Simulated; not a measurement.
Crystal: TiPt.

```
Pt Ti
1.0
     3.19200    0.00000    0.00000
     0.00000    3.19200    0.00000
     0.00000    0.00000    3.19200
Pt Ti
1 1
Direct
  0.00000 0.00000 0.00000
  0.50000 0.50000 0.50000
```

* Program: an electronic-structure code
* Task: relaxation of cell and atoms
* Functional: HSE06
* Potentials or basis: built-in PAW
* Cutoff: 420 eV (not typed: the program's choice for these potentials)
* k mesh: 4 × 4 × 4
* Occupations: fermi-dirac, width 0.05 eV
* Spin: no spin polarisation

At the start: volume 16.26 Å³/atom.

Q: Where does the relaxation end?

A: It ends after 4 steps and the volume is 15.77 Å³/atom (-3.0 %); space group Pm-3m (No. 221, to 0.05 Å).

The path:
| step | energy change (eV) | largest force (eV/Å) | volume (Å³) |
| --- | --- | --- | --- |
| 1 | 0.0000 | 0.0000 | 32.52 |
| 2 | -0.0189 | 0.0000 | 31.64 |
| 3 | -0.0191 | 0.0000 | 31.55 |
| 4 | -0.0188 | 0.0000 | 31.55 |

Final structure:
```
Pt Ti
1.0
     3.15982    0.00000    0.00000
     0.00000    3.15982    0.00000
     0.00000    0.00000    3.15982
Pt Ti
1 1
Direct
  0.00000 0.00000 0.00000
  0.50000 0.50000 0.50000
```

Caveat: the k mesh is coarse (spacing up to 0.49 Å⁻¹), so the values aren't converged, least of all with exact exchange; the plane-wave basis is chosen anew once the cell has moved, so the energies of steps on either side of that aren't comparable; the PAW data sets come from PBE, with cores solved anew for the run's functional, which leaves a small shift of forces and pressure.

Run time: a run of the HSE06 cell relaxation behind this (2 atoms in its input) needed 38 s (wall time) on 2 threads of Arm Neoverse V1, with a peak memory of 0.7 GiB. The command was `dft run input.yaml --threads 2 --pin off --max-ram 5632MiB --backend cpu --events-out ev --progress --plain --runs-dir out`. The host was shared, so the time is rough. The program was a development build.
